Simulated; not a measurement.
# ZnPt: the effect of functional

Crystal: ZnPt.

```
Pt Zn
1.0
     2.86400    0.00000    0.00000
     0.00000    2.86400    0.00000
     0.00000    0.00000    3.51000
Pt Zn
1 1
Direct
  0.00000 0.00000 0.00000
  0.50000 0.50000 0.50000
```

Alike in all runs:

```yaml
Program: an electronic-structure code
Task: band structure
Potentials_or_basis: all-electron LAPW, scalar-relativistic
Cutoff: 277 eV (chosen from the basis error)
Basis_error_allowed: 0.001 eV/atom
k_mesh: 9 × 9 × 8
Occupations: fermi-dirac, width 0.05 eV
Spin: no spin polarisation
```

| functional | pressure (GPa) |
| --- | --- |
| PBEsol | ? |
| LDA | -10.9 |
| r2SCAN | -3.2 |

Question: What does the run with functional PBEsol give?

Answer: Pressure -5.8 GPa.

Cost: 3 timed runs behind this (inputs of 2 atoms) took 24 to 30 s of wall time each, on one thread of AMD EPYC 7R13 (Zen 3). The hosts were shared with other jobs. The program was a development build.
